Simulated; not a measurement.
# InP: the effect of functional

Crystal: InP.

```
In P
1.0
     0.00000    2.78717    2.78717
     2.78717    0.00000    2.78717
     2.78717    2.78717    0.00000
In P
1 1
Direct
  0.00000 0.00000 0.00000
  0.50000 0.50000 0.50000
```

Measurements of this composition are mostly on another form, of space group No. 216.

The cell isn't the ideal one: volume scaled by 1.02.

Alike in all runs:

* Program: an electronic-structure code
* Task: single point
* Potentials or basis: all-electron LAPW, scalar-relativistic
* Basis error allowed: 0.001 eV/atom
* k mesh: 8 × 8 × 8
* Occupations: fermi-dirac, width 0.05 eV
* Spin: no spin polarisation

```csv
functional,cutoff,pressure (GPa)
LDA,193 eV (chosen from the basis error),-6.3
PBEsol,192 eV (chosen from the basis error),?
r2SCAN,192 eV (chosen from the basis error),-3.4
```

Problem. What does the run with functional PBEsol give?

Solution. Pressure -4.6 GPa.

Time and hardware: 3 timed runs behind this (inputs of 2 atoms) took 9.8 to 17 s of wall time each, on one thread of AMD EPYC 7R43 (Zen 3). The hosts were shared, and the program was a development build.
